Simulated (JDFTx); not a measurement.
**SiF4 in JDFTx: the effect of functional**

The system is SiF4.

```
Si F
1.0
    -2.67526    2.67036    2.71876
     2.70237   -2.65545    2.73097
     2.67801    2.65820   -2.70385
Si F
1 4
Cartesian
  2.5893 2.6375 -2.5794
  0.9250 0.8395 0.9362
  3.6254 1.7299 1.7841
  1.5824 1.8204 3.5850
  2.0685 -1.6784 1.7929
```

Alike in all runs:

| Property | Result |
| --- | --- |
| Program | JDFTx 1.7.0 (patched build) |
| Task | single point |
| Potentials or basis | SG15-PBE-1.2 with smoothed tails |
| Cutoff | 1361 eV |
| Density cutoff | 10885 eV |
| k mesh | 3 × 3 × 3 |
| Occupations | fermi-dirac, width 0.05 eV |
| Spin | no spin polarisation |

Q: One run gave: gap on the mesh 6.76 eV; pressure 2.2 GPa; largest force 5.79 eV/Å. Which functional did it use?
A. PBEsol
B. AM05
C. BLYP
D. LDA
E. RPBE

A: A.

| functional | gap on the mesh (eV) | pressure (GPa) | largest force (eV/Å) |
| --- | --- | --- | --- |
| LDA | 6.49 | 0.9 | 5.80 |
| PBEsol | 6.76 | 2.2 | 5.79 |
| RPBE | 7.03 | 3.9 | 5.73 |
| BLYP | 6.94 | 3.0 | 5.71 |
| AM05 | 6.86 | 3.1 | 5.81 |

Caveats: all runs use coarse meshes; the cores of the potentials overlap; the potentials were made for another functional, which shifts forces and pressure; an odd mesh through Γ misses points on the zone boundary, where band edges often lie; forces may be off by hundredths of an eV/Å (some runs).

Runs at the PBE level aren't shown here.

Wall time of the runs with 5 atoms in the input: RPBE single point, 4.6 min; AM05 single point, 4.7 min; BLYP single point, 4.9 min; PBEsol single point, 5.3 min; LDA single point, 5.6 min. They ran on one thread of Intel Xeon Platinum 8259CL (Skylake/Cascade Lake). Launch command: `jdftx -c 1 -i SiF4.in -o SiF4.out`. This isn't a like-for-like benchmark. The hosts were shared with other jobs.
